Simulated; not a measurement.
EuMn2As2:

```
Eu As Mn
1.0
     4.28700    0.00000    0.00000
    -2.14350    3.71265    0.00000
     0.00000    0.00000    7.22500
Eu As Mn
1 2 2
Direct
  0.00000 0.00000 0.00000
  0.66667 0.33333 0.74000
  0.33333 0.66667 0.26000
  0.66667 0.33333 0.38000
  0.33333 0.66667 0.62000
```

Base run:

| Quantity | Value |
| --- | --- |
| Program | unnamed code |
| Functional | LDA |
| Potentials or basis | built-in PAW |
| Cutoff | 420 eV |
| Density cutoff | 1680 eV |
| k mesh | 5 × 5 × 3 |
| Occupations | fermi-dirac, width 0.05 eV |
| Spin | non-collinear spin, ferromagnetic start, spin-orbit coupling |
| Starting moments | [[7.0, 0.0, 0.0], [0.0, 0.0, 0.0], [0.0, 0.0, 0.0], [4.0, 0.0, 0.0], [4.0, 0.0, 0.0]] μB |

Its results: band gap on the k mesh none (metal or under the smearing width); pressure -10.2 GPa; net moment 14.70 μB per cell; largest force 0.527 eV/Å.

**Question.** The run is repeated on the same cell with these changes: functional from LDA to PBEsol; moments at the start from [7.0, 0.0, 0.0, 0.0, 0.0, 0.0, 0.0, 0.0, to [4.04, 4.04, 4.04, 0.0, 0.0, 0.0, 0.0, 0. What comes out?

**Answer.** Band gap on the k mesh none (metal or under the smearing width); pressure -6.6 GPa; net moment 15.18 μB per cell; largest force 0.253 eV/Å.

Caveats: without U or exact exchange the f levels are misplaced, which can close gaps and shift moments and volumes; only a ferromagnetic start was run, and an antiferromagnetic order may lie lower in energy; the PAW data sets come from PBE, with cores solved anew for the run's functional, which leaves a small shift of forces and pressure.

Not every run made on this cell is shown here.

Wall times with 5 atoms in the input: LDA band structure with spin-orbit coupling, 89 s on 2 threads of AMD EPYC 9R45 (Zen 5); PBEsol band structure with spin-orbit coupling, 6.7 min on 2 threads of Intel Xeon Platinum 8375C (Ice Lake). Launch command: `dft run input.yaml --threads 2 --pin off --max-ram 5632MiB --backend cpu --events-out ev --progress --plain --runs-dir out`. Each time covers all that its run computed. The hosts were shared, so the times are rough. The program was a development build.
